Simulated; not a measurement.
## Property card for TaSe2

Computed with an electronic-structure code, DFT PBE+D3(BJ), scalar-relativistic, plane waves, PAW.

Cutoff 420 eV; k points 12×12×4 on the computed 6-atom cell (Γ-centred); Gaussian smearing, width 0.10 eV; no spin polarisation.

The structure is relaxed at this level of theory with its symmetry kept.

The structure is hexagonal, space group P6_3/mmc (No. 194). Conventional cell: a = 3.425 Å, b = 3.425 Å, c = 12.363 Å, α = 90.00°, β = 90.00°, γ = 120.00°. Around Ta (site symmetry -6m2) lie 6 Se at 2.59 Å. Se (site symmetry 3m) has 3 Ta at 2.59 Å as nearest neighbours.

```
Volume per atom                                   : 20.94 Å³
Kohn–Sham band gap                                : none (metal)
Density of states at the Fermi level              : 4.99 states/eV per cell
Löwdin character within 0.5 eV of the Fermi level : Ta 5d 67 %, Se 4p 27 %
Bader charges (e)                                 : Ta (2 in the cell) 1.50, Se (4 in the cell) -0.75
```

Spin-orbit coupling is left out, which matters for the bands of heavy elements.

Cost: 1 run of about 3.1 core-minutes, on Intel Xeon Platinum 8259CL (Skylake/Cascade Lake) (shared hosts).